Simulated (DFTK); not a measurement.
Wanted: the native input for a DFTK 0.8.2 run.

```yaml
Task: equation of state
Functional: BLYP
Potentials_or_basis: cp2k.nc.sr.pbe.v0_1.semicore.gth (PBE, GTH)
Cutoff: 735 eV
k_mesh: 7 × 7 × 7
Occupations: fermi-dirac, width 0.05 eV
Spin: no spin polarisation
Valence_electrons: Sn 4
Volume_scales: "[0.94, 0.96, 0.98, 1.0, 1.02, 1.04, 1.06]"
SCF_tolerance_on_the_density: 1e-06
```

The system is Sn.

```xyz
2
Lattice="0.0000 3.2333 3.2333 3.2333 0.0000 3.2333 3.2333 3.2333 0.0000" Properties=species:S:1:pos:R:3 pbc="T T T"
Sn    4.8500    4.8500    4.8500
Sn    3.2333    3.2333    3.2333
```

This isn't the form of Sn at room conditions, which is tetragonal (white tin).

The input as run:

run.jl

```julia
using DFTK
using PseudoPotentialData
using Unitful, UnitfulAtomic
using LinearAlgebra, Printf
include("save.jl")
disable_threading()

# lattice vectors are the columns
lattice = austrip(1u"Å") * [           0.0      3.2333428      3.2333428;
                3.2333428            0.0      3.2333428;
                3.2333428      3.2333428            0.0]
symbols   = [:Sn, :Sn]
positions = [[0.75, 0.75, 0.75],
             [0.5, 0.5, 0.5]]
pseudopotentials = PseudoFamily("cp2k.nc.sr.pbe.v0_1.semicore.gth")
elements = Dict(s => ElementPsp(s, pseudopotentials) for s in unique(symbols))
atoms    = [elements[s] for s in symbols]

build_model(lattice, positions; symmetries=true) =
    model_DFT(lattice, atoms, positions;
              functionals=[:gga_x_b88, :gga_c_lyp],
              temperature=austrip(0.05u"eV"),
              smearing=Smearing.FermiDirac(),
              symmetries)
Ecut  = 27.0  # hartree
kgrid = [7, 7, 7]
tol   = 1e-6
to_GPa = ustrip(uconvert(u"GPa", 1u"hartree/bohr^3"))

results["points"] = []
for scale in [0.94, 0.96, 0.98, 1.0, 1.02, 1.04, 1.06]
    println("\n=== scale = ", scale)
    model = build_model(cbrt(scale) * lattice, positions)
    basis = PlaneWaveBasis(model; Ecut, kgrid)
    t0 = time()
    scfres = self_consistent_field(basis;
                                   tol,
                                   nbandsalg=AdaptiveBands(model; n_bands_converge=9))
    seconds = time() - t0
    @printf "SCF: %d iterations, %.1f s\n" scfres.n_iter seconds
    forces = compute_forces_cart(scfres)
    stress = compute_stresses_cart(scfres)
    @printf "V = %.5f Å^3  F = %.8f Ha  max force = %.5f eV/Å  p = %.4f GPa\n" ustrip(auconvert(u"Å^3", model.unit_cell_volume)) scfres.energies.total ustrip(auconvert(u"eV/Å", maximum(norm, forces))) (-tr(stress) / 3 * to_GPa)
    push!(results["points"], save_scf!(scfres; forces, stress, d=Dict{String,Any}("seconds" => seconds, "n_matvec" => get(scfres, :n_matvec, 0))))
end

# third-order Birch-Murnaghan fit in x = V^(-2/3)
V = [0.94, 0.96, 0.98, 1.0, 1.02, 1.04, 1.06] * abs(det(lattice))
E = [p["total"] for p in results["points"]]
x = V .^ (-2 / 3)
c = [x .^ 0 x x .^ 2 x .^ 3] \ E
Δ = c[3]^2 - 3c[2] * c[4]
if Δ > 0
    x0 = (-c[3] + sqrt(Δ)) / 3c[4]
    B0 = 4 / 9 * x0^(7 / 2) * (2c[3] + 6c[4] * x0)
    @printf "V0 = %.4f Å^3  B0 = %.2f GPa\n" ustrip(auconvert(u"Å^3", x0^(-3 / 2))) B0 * to_GPa
end
```

Potentials or basis: cp2k.nc.sr.pbe.v0_1.semicore.gth (PBE, GTH).

The run is started by

```console
$ julia --threads=1 run.jl  # save.jl only writes the numbers to a file and isn't shown; printed stress counts tension as positive; times include loading and compiling
```

Results of the run:

```
Equilibrium volume : 38.79 Å³/atom (rough: see the caveat)
Bulk modulus       : 28 GPa (rough)
```

Caveat: the minimum lies near or beyond the end of the volumes run; GTH potentials come without recommended cutoffs, and this one wasn't checked for convergence; the potentials were made for another functional, which shifts forces and pressure.

It took 3.1 min on 1 thread of Intel(R) Xeon(R) 6975P-C (Granite Rapids) (shared host), peak memory 1.8 GiB.
